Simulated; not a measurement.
SiO2:

```
Si O
1.0
     5.06052    0.00000    0.00000
    -2.53026    4.38254    0.00000
     0.00000    0.00000    5.54135
Si O
3 6
Direct
  0.50000 0.00000 0.00000
  0.50000 0.50000 0.66667
  0.00000 0.50000 0.33333
  0.20861 0.79139 0.16667
  0.20861 0.41721 0.50000
  0.41721 0.20861 0.83333
  0.79139 0.20861 0.16667
  0.79139 0.58279 0.50000
  0.58279 0.79139 0.83333
```

The cell comes from a database or a generator and needn't be the stable form of this composition.

- Program: an electronic-structure code
- Task: relaxation of cell and atoms
- Functional: PBE
- Dispersion: D3(BJ)
- Potentials or basis: built-in PAW
- Cutoff: 420 eV (not typed: the program's choice for these potentials)
- k mesh: 6 × 6 × 5
- Occupations: fermi-dirac, width 0.05 eV
- Spin: no spin polarisation

At the start: volume 13.66 Å³/atom.

**Question.** Where does the relaxation end?

**Answer.** It ends after 7 steps and the volume is 13.83 Å³/atom (+1.3 %); space group P6_422 (No. 181, to 0.05 Å).

Step by step:
```csv
step,energy change (eV),largest force (eV/Å),volume (Å³)
1,0.0000,0.2522,122.90
2,-0.0129,0.1780,123.82
3,-0.0173,0.0767,124.84
4,-0.0211,0.0039,124.43
5,-0.0266,0.0038,124.43
6,-0.0265,0.0000,124.47
7,-0.0266,0.0000,124.47
```

Final structure:
```
CELL_PARAMETERS angstrom
5.08060 0.00000 0.00000
-2.54030 4.39993 0.00000
0.00000 0.00000 5.56815
ATOMIC_POSITIONS crystal
Si 0.50000 0.00000 0.00000
Si 0.50000 0.50000 0.66667
Si 0.00000 0.50000 0.33333
O 0.20691 0.79309 0.16667
O 0.20691 0.41382 0.50000
O 0.41382 0.20691 0.83333
O 0.79309 0.20691 0.16667
O 0.79309 0.58618 0.50000
O 0.58618 0.79309 0.83333
```

Caveat: the plane-wave basis is chosen anew once the cell has moved, so the energies of steps on either side of that aren't comparable; the pressure holds a Pulay correction of +0.6 GPa for the finite cutoff.

Run time: the PBE+D3(BJ) cell relaxation behind this (9 atoms in its input) took 16 s of wall time on 4 threads of Arm Neoverse V1, with a peak memory of 0.44 GiB. Launch command: `dft run input.yaml --threads 4 --pin off --max-ram 11264MiB --backend cpu --events-out ev --progress --plain --runs-dir out`. The host was shared, so the time is rough. The program was a development build.
